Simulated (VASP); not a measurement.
VO2, 12 atoms in the cell. The typed cell holds 12 atoms: a = 2.933 Å, b = 7.360 Å, c = 7.415 Å, α = 88.48°, β = 80.02°, γ = 81.12°. The cell comes from a database or a generator and needn't be the stable form of this composition.

```yaml
Program: VASP 6.6.1
Task: single point
Functional: PBE
Potentials_or_basis: VASP PAW PBE potentials, release 64 (V_sv, O)
Cutoff: 520 eV
k_mesh: 9 × 4 × 4
Occupations: gaussian, width 0.015 eV
Spin: collinear spin, ferromagnetic start
Starting_moments: "[2.0, 2.0, 2.0, 2.0, 0.0, 0.0, 0.0, 0.0, 0.0, 0.0, 0.0, 0.0] μB"
Further_INCAR_settings: ALGO = Fast; EDIFF = 1e-07; NBANDS = 66
```

Potentials or basis: VASP PAW PBE potentials, release 64 (V_sv, O).

Command:

```sh
$ cat potpaw_PBE.64/V_sv/POTCAR potpaw_PBE.64/O/POTCAR > POTCAR
$ mpirun -np 1 vasp_std > vasp.out
```

Hardware: 1 thread of AMD EPYC 9R45 96-Core Processor (Zen 5), with other jobs on the host.

Problem. Estimate the wall time of this run.

Solution. Run time: 28 min on 1 thread of AMD EPYC 9R45 96-Core Processor (Zen 5), on a shared host, peak memory 0.97 GiB. Counts: scf iterations 23, k points 74.
